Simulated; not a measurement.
# CuPd (Skaergaardite) (Pm-3m): settings compared, part 2 of 2

The steps go on from the part before.

## Step 4: Relaxation of cell and atoms, PBE, spin-orbit coupling, no magnetisation

input.yaml

```yaml
crystal:
  lattice:
    - [2.988, 0.0, 0.0]
    - [0.0, 2.988, 0.0]
    - [0.0, 0.0, 2.988]
  atoms:
    - { symbol: Pd, position: [0.5, 0.5, 0.5] }
    - { symbol: Cu, position: [0.0, 0.0, 0.0] }
kpoints:
  mp_grid: { grid: [7, 7, 7] }
scf:
  occupations: { method: fermi_dirac, width: 0.05 }
hamiltonian:
  xc: pbe
  pseudopotentials: { kind: all_electron, lapw: { basis_error: 0.001 } }
magnetization:
  noncollinear: true
  spin_orbit: true
output:
  forces: true
  stress: true
relax:
  f_tol: 0.005
  max_steps: 60
  cell: {}
```

Potentials or basis: all-electron LAPW, relativistic spinors.

Launch:

```bash
> dft run input.yaml --threads 1 --pin off --max-ram 3072MiB --backend cpu --events-out ev --progress --plain --runs-dir out
```

Log:

```text
Warning: RAYON_NUM_THREADS=1 ignored (pool sized by the plan → 1); use --threads N
The last accepted step is kept in <dir> (removed where the run ends without a failure and the disk answers)
LAPW: plane waves up to 9.126 Å⁻¹, error target 1.0e-3 eV per atom; Dirac's equation on spinors; Cu in spheres of 1.238 Å, 19 of its electrons in bands; Pd in spheres of 1.272 Å, 28 of its electrons in bands (how accurate: hamiltonian.pseudopotentials.lapw.basis_error, Limitations)
Engine: dft, aarch64-unknown-linux-gnu
Pseudopotentials: kind: all_electron
Pseudopotential: Pd, LAPW, valence charge 28, lapw/all_electron/dirac/gaussian/Pd, Dirac's equation, gaussian nucleus
Pseudopotential: Cu, LAPW, valence charge 19, lapw/all_electron/dirac/gaussian/Cu, Dirac's equation, gaussian nucleus
Functional definition: PBE
  parameter kappa = 0.804
  parameter beta = 0.06672455060314922
  exchange = pbe_x(kappa = kappa, mu = beta*pi^2/3)
  correlation = pbe_c(beta = beta)
non-collinear run that drives no moment, with spin-orbit: no starting moment large enough to seed its density (crystal.atoms[].spin), no starting occupations that ask for one, no magnetisation constraint and no magnetic field, so the semilocal B_xc is pinned to zero
Crystal: 2 atoms, lattice volume = 26.677 Å³
Basis set: ecut = 317.2962857307299 eV, 341 PW (Γ), exchange–correlation at level 2
Bands: 58, of which v1, the nominal top of the filled ones, is band 47 counted from 1 (46 counted from 0)
Symmetry: 48 space group operations + 48 with time reversal
Magnetic group: BNS 221.93 (UNI 1595), of the structure as read, at distance tolerance 3.0e-5 Å
k-points: 20 of 343
Non-local potential: Pd, projectors of the file, none
Non-local potential: Cu, projectors of the file, none
Initial density: superposition of atomic densities (chi_scale 0.1, normalization cell, long waves kept (reshape's long-wave potential 0.00 eV rms))
Initial wavefunctions: plane waves of lowest kinetic energy (no species holds an atomic orbital)
Functional: x = pbe(κ = 0.804, μ = 0.2195149727645171), c = pbe(β = 0.06672455060314922)
iter 1 solved again at ethr=3.24e-3 eV; its pass at ethr=1.00e-1 eV (dr2=1.52e0 eV) is discarded
SCF iter   1: F=—  HF=-182373.144114 eV  |F-HF|=—  |Δ(HF+E_count)|=         —  Δρ=7.63e-2  dr2=1.52e0  dr2_m=0.00e0 (ungated)  ethr=3.24e-3  |M|=0.00e0 ∫|m|=0.00e0 μB  β_m=0.30  ⟨swp⟩=2.0  Hψ=7622  notcnv=0
preconditioner: auto → Kerker (q_TF=auto, 2.998 Å⁻¹)  [metal: Δε(μ)=0.018 eV  Ē_g=11.323 eV  σ=0.050 eV  W_gap=0.09  n_scr=18 (ndim 8)  ℏωp=32.9 eV  f_vac=0.000  D(μ)=2.54/eV (n_scr^D=26)]
spin=Noncollinear: Kerker preconditioning applied to the charge; magnetization (m_x, m_y, m_z) channels mix plain (no charge-response kernel on spin).
SCF iter   2: F=—  HF=-182371.403666 eV  |F-HF|=—  |Δ(HF+E_count)|=    1.74e0  Δρ=2.52e-2  dr2=1.87e-1  dr2_m=0.00e0 (ungated)  ethr=3.24e-3  |M|=0.00e0 ∫|m|=0.00e0 μB  β_m=0.31  ⟨swp⟩=2.0  Hψ=3286  notcnv=0
SCF iter   3: F=—  HF=-182371.353038 eV  |F-HF|=—  |Δ(HF+E_count)|=   5.06e-2  Δρ=1.85e-2  dr2=7.87e-2  dr2_m=0.00e0 (ungated)  ethr=3.97e-4  |M|=0.00e0 ∫|m|=0.00e0 μB  β_m=0.38  ⟨swp⟩=2.0  Hψ=3362  notcnv=0
SCF iter   4: F=—  HF=-182371.356231 eV  |F-HF|=—  |Δ(HF+E_count)|=   3.19e-3  Δρ=1.80e-2  dr2=1.32e-1  dr2_m=0.00e0 (ungated)  ethr=1.67e-4  |M|=0.00e0 ∫|m|=0.00e0 μB  β_m=0.32  ⟨swp⟩=2.0  Hψ=3432  notcnv=0
SCF iter   5: F=—  HF=-182371.317501 eV  |F-HF|=—  |Δ(HF+E_count)|=   3.87e-2  Δρ=6.54e-3  dr2=1.61e-2  dr2_m=0.00e0 (ungated)  ethr=1.67e-4  |M|=0.00e0 ∫|m|=0.00e0 μB  β_m=0.66  ⟨swp⟩=2.0  Hψ=3214  notcnv=0
[... 30 lines left out ...]
iter 1 solved again at ethr=4.46e-10 eV; its pass at ethr=1.00e-1 eV (dr2=2.10e-7 eV) is discarded
SCF iter   1: F=—  HF=-182371.329722 eV  |F-HF|=—  |Δ(HF+E_count)|=         —  Δρ=1.02e-5  dr2=2.69e-8  dr2_m=0.00e0 (ungated)  ethr=4.46e-10  |M|=0.00e0 ∫|m|=0.00e0 μB  β_m=0.30  ⟨swp⟩=5.2  Hψ=6610  notcnv=0
preconditioner: auto → Kerker (q_TF=auto, 2.985 Å⁻¹)  [metal: Δε(μ)=0.064 eV  Ē_g=11.703 eV  σ=0.050 eV  W_gap=0.31  n_scr=18 (ndim 8)  ℏωp=32.5 eV  f_vac=0.000  D(μ)=1.83/eV (n_scr^D=18)]
spin=Noncollinear: Kerker preconditioning applied to the charge; magnetization (m_x, m_y, m_z) channels mix plain (no charge-response kernel on spin).
SCF iter   2: F=—  HF=-182371.329721 eV  |F-HF|=—  |Δ(HF+E_count)|=   1.06e-7  Δρ=2.77e-5  dr2=3.33e-7  dr2_m=0.00e0 (ungated)  ethr=5.72e-11  |M|=0.00e0 ∫|m|=0.00e0 μB  β_m=0.29  ⟨swp⟩=2.2  Hψ=3288  notcnv=0
SCF iter   3: F=—  HF=-182371.329721 eV  |F-HF|=—  |Δ(HF+E_count)|=   3.37e-8  Δρ=1.83e-5  dr2=1.28e-7  dr2_m=0.00e0 (ungated)  ethr=5.72e-11  |M|=0.00e0 ∫|m|=0.00e0 μB  β_m=0.41  ⟨swp⟩=2.0  Hψ=3276  notcnv=0
SCF iter   4: F=—  HF=-182371.329721 eV  |F-HF|=—  |Δ(HF+E_count)|=   1.79e-8  Δρ=1.98e-5  dr2=1.92e-7  dr2_m=0.00e0 (ungated)  ethr=5.72e-11  |M|=0.00e0 ∫|m|=0.00e0 μB  β_m=0.41  ⟨swp⟩=2.0  Hψ=3276  notcnv=0
SCF iter   5: F=-182371.329721 eV  HF=-182371.329721 eV  |F-HF|=1.46e-10  |Δ(HF+E_count)|=   4.26e-8  Δρ=4.99e-6  dr2=1.13e-8  dr2_m=0.00e0 (ungated)  ethr=5.72e-11  |M|=0.00e0 ∫|m|=0.00e0 μB  ⟨swp⟩=2.0  Hψ=3278  notcnv=0
SCF 3 converged in 5 iterations: F = -182371.329721 eV  dr2 = 1.13e-8
relax step   3: F+E_penalty+E_count = -182371.32972142 eV  Δ(F+E_penalty+E_count) = -2.674e-5 eV  max|allowed force component| = 2.695e-30 eV/Å  Δτ_max = 0.0000 Å  P = +0.012 GPa  Ω = 27.403 Å³  (5 SCF iters, accepted)
iter 1 solved again at ethr=4.74e-12 eV; its pass at ethr=1.00e-1 eV (dr2=2.23e-9 eV) is discarded
SCF iter   1: F=—  HF=-182371.329721 eV  |F-HF|=—  |Δ(HF+E_count)|=         —  Δρ=3.89e-6  dr2=6.27e-9  dr2_m=0.00e0 (ungated)  ethr=1.58e-11 (applied; sched 4.74e-12)  |M|=0.00e0 ∫|m|=0.00e0 μB  β_m=0.30  ⟨swp⟩=5.7  Hψ=7044  notcnv=0  reapply=3
preconditioner: auto → Kerker (q_TF=auto, 2.985 Å⁻¹)  [metal: Δε(μ)=0.064 eV  Ē_g=11.704 eV  σ=0.050 eV  W_gap=0.31  n_scr=18 (ndim 8)  ℏωp=32.5 eV  f_vac=0.000  D(μ)=1.83/eV (n_scr^D=18)]
spin=Noncollinear: Kerker preconditioning applied to the charge; magnetization (m_x, m_y, m_z) channels mix plain (no charge-response kernel on spin).
SCF iter   2: F=-182371.329721 eV  HF=-182371.329721 eV  |F-HF|=6.93e-9  |Δ(HF+E_count)|=   3.58e-9  Δρ=4.76e-6  dr2=1.12e-8  dr2_m=0.00e0 (ungated)  ethr=1.14e-11 (applied; sched 4.74e-12)  |M|=0.00e0 ∫|m|=0.00e0 μB  ⟨swp⟩=2.0  Hψ=3276  notcnv=0
SCF 4 converged in 2 iterations: F = -182371.329721 eV  dr2 = 1.12e-8
relax step   4: F+E_penalty+E_count = -182371.32972136 eV  Δ(F+E_penalty+E_count) = +5.652e-8 eV  max|allowed force component| = 7.573e-29 eV/Å  Δτ_max = 0.0000 Å  P = +0.012 GPa  Ω = 27.403 Å³  stress off target by 1.16e-2 GPa  SCF on the basis re-selected at this cell (its energy is not comparable with the rows above)  (2 SCF iters)
basis re-selected at this cell: Δ(F+E_penalty+E_count) = +5.652e-8 eV, ΔP = -0.000 GPa vs the last step (what re-selecting the basis moved, after the strain that the cell walked since its last selection, with what the two solves' SCF thresholds leave and, on support functions, any second-order correction that the steps lacked; it is no measure of the basis error at this ecutwfc). This SCF's stress stands 1.16e-2 GPa from its target on what of the cell is left free (relax.cell.stress_tol is 5.00e-2 GPa) and its largest allowed force component is 7.57e-29 eV/Å (relax.f_tol is 5.00e-3 eV/Å): within both
SCF converged after 2 iterations
Magnetization: |M| = 0.0000 μB,  M = (+0.0000, +0.0000, +0.0000) μB
Absolute magnetization: 0.0000 μB (∫|m|)
  site 0: m = (+0.0000, +0.0000, +0.0000) μB, |m| = 0.0000 μB  (R = 1.28 Å)
  site 1: m = (+0.0000, +0.0000, +0.0000) μB, |m| = 0.0000 μB  (R = 1.25 Å)
Free energy (F): -182371.329721 eV
Harris-Foulkes:  -182371.329721 eV  (|F-HF|=6.93e-9)
Internal energy: -182371.314205 eV  (E = F + TS)
E sigma→0 (E₀):  -182371.321963 eV
Entropy (-TS):   -0.015516 eV (-7.758 meV/atom)
Fermi energy:    18.161729 eV
--- Per-component energies (eV) ---
  E_band       = -3533.447813
  E_kinetic    = 189257.209265
  E_xc         = -5765.193498
  E_electrostatic = -365863.329972  (all electrons and nuclei)
  E_smearing   = -0.015516  (= −TS)
  E_closure    = 0.000000  (closes the sum)
  E_atoms      = -182363.590461  (free atoms, spherical and without spin; not in F)
  Σ components = -182371.329721   (vs F -182371.329721, Δ=0.00e0)
  Basis errors (estimates in eV, not in F): energy 2.9e-4 per atom: plane waves 2.6e-4 (1.4e-4 summed), levels above the bands 2.2e-90, relativity 6.9e-8, radial functions 3.0e-5, core shells 4.9e-7; eigenvalues (radial functions only) 5.1e-7; not estimated: angular momenta, meshes, grids; target (lapw.basis_error) 1.0e-3; muffin-tin radii Cu 1.249 Å, Pd 1.283 Å
--- Forces (eV/Å), atoms counted from 1 ---
  atom   1  Pd     0.00000000     0.00000000    -0.00000000
  atom   2  Cu    -0.00000000     0.00000000    -0.00000000
  max |Σ_I F_I| component: 1.05e-28 eV/Å
--- Stress (GPa, compression-positive) ---
        0.011573      -0.000000      -0.000000
       -0.000000       0.011573       0.000000
       -0.000000       0.000000       0.011573
  P = ⅓ Tr σ = 0.0116 GPa (0.116 kbar)
--- Relaxed structure (3 steps of the walk, 3 accepted, 1 SCFs on fresh bases) ---
  F+E_penalty+E_count = -182371.32972136 eV   max|allowed force component| = 7.573e-29 eV/Å   (the final SCF, on the basis selected at the relaxed cell)
  cell:  # Å, volume = 27.4029 Å³
    - [3.0148490814898046, 1.0030885127016852e-34, 2.407412430484045e-34]
    - [1.0030885127016852e-34, 3.0148490814898046, 1.6049416203226965e-35]
    - [8.024708101613482e-35, 1.6049416203226965e-35, 3.0148490814898046]
  atoms:
    - { symbol: Pd, position: [0.5, 0.5, 0.5] }
    - { symbol: Cu, position: [7.938385502174768e-47, 3.3570566020897662e-37, 2.513455854232436e-88] }
```

Run time: 3.8 min. Hardware: 1 thread of Arm Neoverse V1, shared host; peak memory 0.5 GiB.

Results:

```yaml
Free_energy: -182371.3297 eV
Relaxed_volume: 13.70 Å³/atom
Relaxed_cell: a = 3.015 Å, b = 3.015 Å, c = 3.015 Å, α = 90.00°, β = 90.00°, γ = 90.00°
Space_group_after_relaxing_to_0.05_Å: Pm-3m (No. 221)
Energy_gained_by_relaxing: 4.9 meV/atom
Ionic_steps: 4
Pressure_after_relaxing: 0.0 GPa
```

The path:
| step | energy change (eV) | largest force (eV/Å) | volume (Å³) |
| --- | --- | --- | --- |
| 1 | 0.0000 | 0.0000 | 26.68 |
| 2 | -0.0097 | 0.0000 | 27.37 |
| 3 | -0.0097 | 0.0000 | 27.40 |
| 4 | -0.0097 | 0.0000 | 27.40 |

Final structure:
```
Pd Cu
1.0
     3.01485    0.00000    0.00000
     0.00000    3.01485    0.00000
     0.00000    0.00000    3.01485
Pd Cu
1 1
Direct
  0.50000 0.50000 0.50000
  0.00000 0.00000 0.00000
```

Caveat: the k mesh is thin for a metal, which can move the energy by tens of meV per atom.

## Step 5: Summary

```tsv
level	potentials or basis	spin	cell	k mesh	pressure (GPa)	relaxed volume (Å³/atom)
PBEsol	all-electron LAPW, scalar-relativistic	off	relaxed to 30 GPa	9 × 9 × 9	30.0	-
PBE	all-electron LAPW, scalar-relativistic	off	relaxed	7 × 7 × 7	0.0	13.70
PBE	all-electron LAPW, relativistic spinors	SOC, no magnetisation	relaxed	7 × 7 × 7	0.0	13.70
```

Alike in all rows: task relaxation of cell and atoms; smearing fermi-dirac 0.05 eV; basis error allowed 0.001 eV/atom.

Caveats: the k mesh is thin for a metal, which can move the energy by tens of meV per atom (some runs).

Compare energies only between runs with the same functional and basis.
